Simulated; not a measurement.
Runs of the program on EuCd2Sb2. Symmetry: P-3m1, No. 164, trigonal system. Conventional cell: a = 4.744 Å, b = 4.744 Å, c = 7.705 Å, α = 90.00°, β = 90.00°, γ = 120.00°. Around Eu (site symmetry -3m) lie 6 Sb at 3.33 Å. Sb (site symmetry 3m) has 4 Cd at 2.89 to 3.00 Å as nearest neighbours. Cd (site symmetry 3m) is surrounded by 4 Sb at 2.89 to 3.00 Å. The cell is a database's computed one.

```csv
spin,fixed moment (μB),pressure (GPa),moment (μB),largest force (eV/Å)
"collinear, ferromagnetic start",14.0,7.5,14.00,0.89
"collinear, ferromagnetic start",5.2,-1.6,5.20,0.23
"collinear, ferromagnetic start",8.8,-0.9,8.80,0.03
"collinear, ferromagnetic start",10.5,(b),10.50,0.19
"collinear, program default start",0.0,(c),0.00,0.22
"collinear, ferromagnetic start",7.0,-2.1,7.00,0.02
"collinear, ferromagnetic start",3.5,-0.3,3.50,(a)
```

Alike in all rows: task single point; level PBEsol; potentials or basis built-in PAW; cell as given; k mesh 6 × 6 × 3; cutoff (eV) 420; smearing fermi-dirac 0.05 eV.

**Question.** Fill in the values left out.

**Answer.** (a) 0.40; (b) 1.4; (c) -3.0.

Caveats: the total moment is fixed, so each spin has its own Fermi level; the PAW data sets come from PBE, with cores solved anew for the run's functional, which leaves a small shift of forces and pressure; the thresholds are loose for stress; a cell with one magnetic atom can't hold antiferromagnetic order, which such compounds often take (some runs).

Run times: 7 timed runs behind this (PBEsol single point; inputs of 5 atoms) took 11 to 35 s of wall time each (median 20 s), on one thread of Intel Xeon at 2.3 GHz. Launch command: `dft run input.yaml --threads 1 --pin off --max-ram 3584MiB --backend cpu --events-out ev --progress --plain --runs-dir out`. The hosts were shared, and the program was a development build.
